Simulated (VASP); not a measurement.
Crystal: AlInSb2.

```
Al In Sb
1.0
     4.50617    0.00000    0.00000
     0.00000    4.50617    0.00000
     0.00000    0.00000    6.34882
Al In Sb
1 1 2
Cartesian
  0.0000 0.0000 0.0000
  2.2531 2.2531 3.1744
  0.0000 2.2531 1.4816
  2.2531 0.0000 4.8672
```

The cell comes from a database or a generator and needn't be the stable form of this composition.

```yaml
Program: VASP 6.6.1
Task: relaxation of cell and atoms
Functional: PBE
Potentials_or_basis: VASP PAW PBE potentials, release 64 (Al, In_d, Sb)
Cutoff: 600 eV
k_mesh: 8 × 8 × 6
Occupations: gaussian, width 0.02 eV
Spin: no spin polarisation
```

At the start: pressure 1.3 GPa; volume 32.23 Å³/atom.

Task: How do energy, volume and symmetry change on relaxing?

Result: Over 8 steps the energy falls by 3.9 meV/atom and the volume is 33.16 Å³/atom (+2.9 %); space group P-4m2 (No. 115, to 0.05 Å).

Step by step:
```csv
step,energy change (eV),largest force (eV/Å),pressure (GPa),volume (Å³)
1,0.0000,0.0548,1.32,128.92
2,-0.0136,0.0125,-0.40,133.94
3,-0.0152,0.0226,0.00,132.67
4,-0.0152,0.0220,-0.03,132.75
5,-0.0153,0.0117,-0.02,132.74
6,-0.0154,0.0118,-0.02,132.72
7,-0.0154,0.0053,-0.02,132.72
8,-0.0154,0.0023,-0.01,132.63
```

Final structure:
```cif
data_structure
_symmetry_space_group_name_H-M 'P 1'
_symmetry_Int_Tables_number 1
_cell_length_a 4.5410
_cell_length_b 4.5410
_cell_length_c 6.4320
_cell_angle_alpha 90.000
_cell_angle_beta 90.000
_cell_angle_gamma 90.000
_cell_volume 132.63
loop_
_atom_site_label
_atom_site_type_symbol
_atom_site_fract_x
_atom_site_fract_y
_atom_site_fract_z
_atom_site_occupancy
Al1 Al 0.00000 0.00000 0.00000 1
In1 In 0.50000 0.50000 0.50000 1
Sb1 Sb 0.00000 0.50000 0.23265 1
Sb2 Sb 0.50000 0.00000 0.76735 1
```

Cost: the PBE cell relaxation behind this (4 atoms in its input) took 8.6 min of wall time on one MPI rank of Intel Xeon 6975P-C (Granite Rapids). Command: `mpirun -np 1 vasp_std > vasp.out`. The host was shared with other jobs, which can slow a run.
